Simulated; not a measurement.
# NaScO2: how settings move the results

The task here is to estimate one member of a computed series from the others.

Computed with an electronic-structure code (DFT PBE, scalar-relativistic, plane waves, PAW, unless a step's input says otherwise).

3 further runs of the same task are left out: 2 for a broken database entry, 1 that didn't finish.

**The structure to begin with**

Symmetry: R-3m, No. 166, trigonal system. The conventional cell has a = 3.166 Å, b = 3.166 Å, c = 16.270 Å, α = 90.00°, β = 90.00°, γ = 120.00°. Na (site symmetry -3m) has 6 O at 2.40 Å as nearest neighbours. Around Sc (site symmetry -3m) lie 6 O at 2.17 Å. O (site symmetry 3m) is surrounded by 3 Sc at 2.17 Å and 3 Na at 2.40 Å.

Structure file:

```
CELL_PARAMETERS angstrom
1.58300 0.91395 5.42333
-1.58300 0.91395 5.42333
0.00000 -1.82789 5.42333
ATOMIC_POSITIONS crystal
Na 0.50000 0.50000 0.50000
Sc 0.00000 0.00000 0.00000
O 0.26200 0.26200 0.26200
O 0.73800 0.73800 0.73800
```

Source of the structure: the Crystallography Open Database. It is taken as it stands there.

**The base run, which the others are set against**

Input file input.yaml:

```yaml
crystal:
  lattice:
    - [1.5830007733, 0.9139459226, 5.42333]
    - [-1.5830007733, 0.9139459226, 5.42333]
    - [0.0, -1.8278918452, 5.42333]
  atoms:
    - { symbol: Na, position: [0.5, 0.5, 0.5] }
    - { symbol: Sc, position: [0.0, 0.0, 0.0] }
    - { symbol: O, position: [0.262, 0.262, 0.262] }
    - { symbol: O, position: [0.738, 0.738, 0.738] }
basis:
  ecutwfc: 420
kpoints:
  mp_grid: { grid: [9, 9, 9] }
hamiltonian:
  xc: pbe
scf:
  occupations: { method: gaussian, width: 0.02 }
output:
  forces: true
  stress: true
  eigenvalues: true
  populations: true
```

Its results, from an earlier run: -1190.8699 eV/atom at zero smearing, pressure -0.68 GPa, largest force 0.829 eV/Å, gap on the mesh 3.81 eV, in 6 SCF cycles and 2.9 s.

The first run:

Input file input.yaml:

```yaml
crystal:
  lattice:
    - [1.5830007733, 0.9139459226, 5.42333]
    - [-1.5830007733, 0.9139459226, 5.42333]
    - [0.0, -1.8278918452, 5.42333]
  atoms:
    - { symbol: Na, position: [0.5, 0.5, 0.5] }
    - { symbol: Sc, position: [0.0, 0.0, 0.0] }
    - { symbol: O, position: [0.262, 0.262, 0.262] }
    - { symbol: O, position: [0.738, 0.738, 0.738] }
basis:
  ecutwfc: 420
kpoints:
  mp_grid: { grid: [3, 3, 3] }
hamiltonian:
  xc: pbe
scf:
  occupations: { method: gaussian, width: 0.02 }
output:
  forces: true
  stress: true
  eigenvalues: true
```

Steps of the session up to this table: K-point mesh set to 3×3×3; K-point mesh set to 6×6×6; K-point mesh: 12×12×12.

One of the session's tables, all rows but one given; the rest of the session is left out.

It belongs to the step «The sweep of the k-point mesh side by side». 

```
    mesh  ΔE (meV/atom)  gap on the mesh (eV)
   3×3×3              ?                     ?
   6×6×6           0.12                 3.775
   9×9×9           0.00                 3.811
12×12×12           0.00                 3.775
```

Q: Estimate the row for 3×3×3 from the others.

**Answer.** ΔE (meV/atom): 9.78; gap on the mesh (eV): 4.043. In the column «ΔE (meV/atom)» it is the highest.

Timing: 5 of the runs behind this (PBE single point; inputs of 4 atoms) took 0.77 to 5 s of wall time each (median 1.5 s), on 2 threads (processor not recorded). The program was a development build.
